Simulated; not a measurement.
## Two states of LiMnO$_{2}$

```
Li Mn O
1.0
     4.61897    0.00000    0.00000
     0.00000    2.83233    0.00000
     0.00000    0.00000    5.80336
Li Mn O
2 2 4
Direct
  0.25000 0.25000 0.08300
  0.75000 0.75000 0.91700
  0.25000 0.25000 0.63100
  0.75000 0.75000 0.36900
  0.75000 0.25000 0.14100
  0.25000 0.75000 0.85900
  0.75000 0.25000 0.61200
  0.25000 0.75000 0.38800
```

Single point with PBE, with U_eff = 6.51 eV on Mn d (atomic projectors). Cutoff 420 eV, PAW datasets, 4×7×3 Γ-centred k mesh, gaussian filling (width 0.1352 eV).

State A: Mn3 down, Mn4 up (collinear spin). State B: Mn3 up, Mn4 up (collinear spin).

Task: Compare the two self-consistent states.

Result: State A is lower by 2.8 meV an atom at zero smearing.

| state | free energy (meV/atom) | largest moment in a small sphere (μB) | net moment (μB/cell) | gap on mesh (eV) | pressure (GPa) | largest force (eV/Å) |
| --- | --- | --- | --- | --- | --- | --- |
| A | 0.0 | 3.53 | 0.00 | 0.67 | 7.9 | 0.76 |
| B | 2.7 | 3.54 | 8.00 | 0.37 | 8.3 | 0.76 |

Origin: a database entry at a rescaled volume. Caveats: an odd or shifted mesh can miss the band edges, so this level's true gap may be smaller; the gap is not wide against the smearing.

Of two timed runs behind this (inputs of 8 atoms), the shorter took 1.8 min of wall time and the longer 2.2 min, on one thread (processor not recorded). The program was a development build.
